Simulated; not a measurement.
## Mn3Si: pressure against volume

Mn3Si, Fm-3m, a = 5.565 Å. The structure is a COD entry; whether it is the stable form wasn't checked. The program: PBEsol, PAW, 420 eV, Γ-centred 14×14×14 mesh on 4 atoms, Gaussian smearing 0.10 eV; collinear spin, largest moment 2.1 μB. Symmetry fixes shape and atoms, so the cell is only scaled; pressure is positive in compression.

| V (Å³/atom) | P (GPa) |
| --- | --- |
| 9.476 | 39.49 |
| 9.799 | 26.58 |
| 10.123 | ? |
| 10.446 | 7.32 |
| 10.769 | -0.05 |
| 11.092 | -6.27 |
| 11.415 | -11.61 |
| 11.846 | -17.65 |

Question: Take V0 = 10.769 Å³/atom, count pressures from its P0 = -0.05 GPa, fit the third-order Birch–Murnaghan form to the other rows, and predict the missing pressure.

Answer: With the Eulerian strain f = ½[(V0/V)^(2/3) − 1] and y = (P − P0)/[3f(1 + 2f)^(5/2)], the form is the line y = B0 + 1.5 B0 (B0′ − 4) f. Rows (f, y): 0.04451, 239.3; 0.03247, 233.6; 0.01025, 227.8; -0.00975, 223.4; -0.01905, 222.9; -0.03078, 223.4. Means f = 0.004608, y = 228.40; Σ(Δf)² = 0.004418, ΣΔfΔy = 0.9553; the slope is their ratio. y = 227.4 + 216.2 f GPa, so B0 = 227.4 GPa and B0′ = 4 + 2 × (216.2)/(3 × 227.4) = 4.63. At V = 10.123, f = 0.02105, y = 231.95 and P = 16.19 GPa. The run gave 16.02 GPa, so the fit is 0.17 GPa too high, within the rms miss on the fitted rows (0.18 GPa). Note that the largest moment runs from 1.38 to 2.61 μB along the series.

The largest moment runs from 1.38 to 2.61 μB along the series, so B0 and B0′ hold the change of the moment too.

Wall time of the runs with 4 atoms in the input, where recorded: PBEsol single point (7 runs), 16 s to 2.9 min each; PBEsol cell relaxation, 67 s. They ran on one thread of various AMD EPYC, Arm Neoverse and Intel Xeon processors. Launch command: `dft run input.yaml --threads 1 --pin off --max-ram 2560MiB --backend cpu --events-out ev --progress --plain --runs-dir out`. This isn't a like-for-like benchmark. The hosts were shared, and the program was a development build.
